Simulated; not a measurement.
Crystal: SnS.

```xyz
4
Lattice="2.0740 -5.7400 0.0000 2.0740 5.7400 0.0000 0.0000 0.0000 4.1770" Properties=species:S:1:pos:R:3 pbc="T T T"
Sn    2.0740    4.3624    3.1327
Sn    2.0740   -4.3624    1.0442
S     2.0740    1.7335    3.1327
S     2.0740   -1.7335    1.0442
```

Measurements of this composition are mostly on another form, of space group No. 62.

Base run:

- Program: an electronic-structure code
- Functional: r2SCANh
- Potentials or basis: built-in PAW
- Cutoff: 500 eV (not typed: the program's choice for these potentials)
- k mesh: 4 × 4 × 4
- Occupations: fermi-dirac, width 0.05 eV
- Spin: no spin polarisation

Its results: band gap on the k mesh 1.36 eV, indirect (least direct gap 1.95 eV); pressure -3.0 GPa; largest force 0.726 eV/Å.

**Question.** The run is repeated on the same cell with these changes: functional from r2SCANh to PBE0; cutoff from 500 eV (not typed: the program's choice for these potentials) to 420 eV (not typed: the program's choice for these potentials). What comes out?

**Answer.** Band gap on the k mesh 1.85 eV, indirect (least direct gap 2.38 eV); pressure -3.0 GPa; largest force 0.731 eV/Å.

Caveats: the k mesh misses the band edges, so the gap on the mesh is wider than the one along the path; spin-orbit coupling is left out, which moves the levels of the heavy elements; the cell was measured hot, at 905 K; the PAW data sets come from PBE, with cores solved anew for the run's functional, which leaves a small shift of forces and pressure; the thresholds are loose for stress.

Wall times with 4 atoms in the input: PBE0 band structure, 3.3 min; r2SCANh band structure, 7.6 min. They ran on 2 threads of Intel Xeon 6975P-C (Granite Rapids). Launch command: `dft run input.yaml --threads 2 --pin off --max-ram 5632MiB --backend cpu --events-out ev --progress --plain --runs-dir out`. Each time covers all that its run computed. The hosts were shared, so the times are rough. The program was a development build.
